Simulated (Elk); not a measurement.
# Compton profiles of La (P6_3/mmc)

```xyz
2
Lattice="3.7500 0.0000 0.0000 -1.8750 3.2476 0.0000 0.0000 0.0000 6.0700" Properties=species:S:1:pos:R:3 pbc="T T T"
La    0.0000    2.1651    1.5175
La    1.8750    1.0825    4.5525
```

Level of theory, where no other is named: LDA, all-electron APW+lo in Elk 11.2.3 with local patches, scalar-relativistic. k mesh 8×8×6, Fermi-Dirac smearing of 0.027 eV, RKmax 7.5. Cell and positions are as listed in the database, not relaxed.

The momentum density of the 22 electrons in bands (cores left out) is summed up to 8 bohr⁻¹ and integrated over planes: J(p) = ∬ ρ(p) d²p⊥, in electrons a cell per bohr⁻¹, impulse approximation, no correlation correction.

Question: What are the directional profiles (Cartesian directions)?

Answer: 

```csv
p (bohr⁻¹),J[x],J[y],J[z]
0.00,11.457,11.967,12.300
0.25,11.162,11.041,11.109
0.50,9.473,8.991,8.744
0.75,6.180,6.675,6.829
1.00,4.016,3.869,3.660
1.25,1.887,1.942,1.912
1.50,1.128,1.081,1.076
1.75,0.654,0.675,0.665
2.00,0.460,0.478,0.481
2.25,0.391,0.390,0.385
2.50,0.355,0.355,0.363
2.75,0.318,0.319,0.311
3.00,0.278,0.275,0.283
3.25,0.227,0.232,0.227
3.50,0.185,0.186,0.188
3.75,0.152,0.147,0.145
4.00,0.112,0.110,0.109
```

Question: How many electrons have |p| along the first direction under 4 bohr⁻¹?

Answer: Twice the area under J[x] is 21.33 (the cutoff trims the planes, and the coarse grid in p adds an error of a per cent or so) of 22; the rest lies at higher momentum, in the tails that orthogonality to the cores and any tightly bound shells give, or beyond the cutoff.

Caveats: the listed cell is idealised, measured hot or off later refinements; this read-out of Elk was held against a second program or published values on a few crystals only; anisotropy of a metal carries mesh noise.

The Elk run behind this (2 atoms in its input, one SCF iteration) took 2 min on one thread of AMD EPYC 9R14 (Zen 4). Command: `OMP_NUM_THREADS=1 elk`. The host was shared with other jobs.
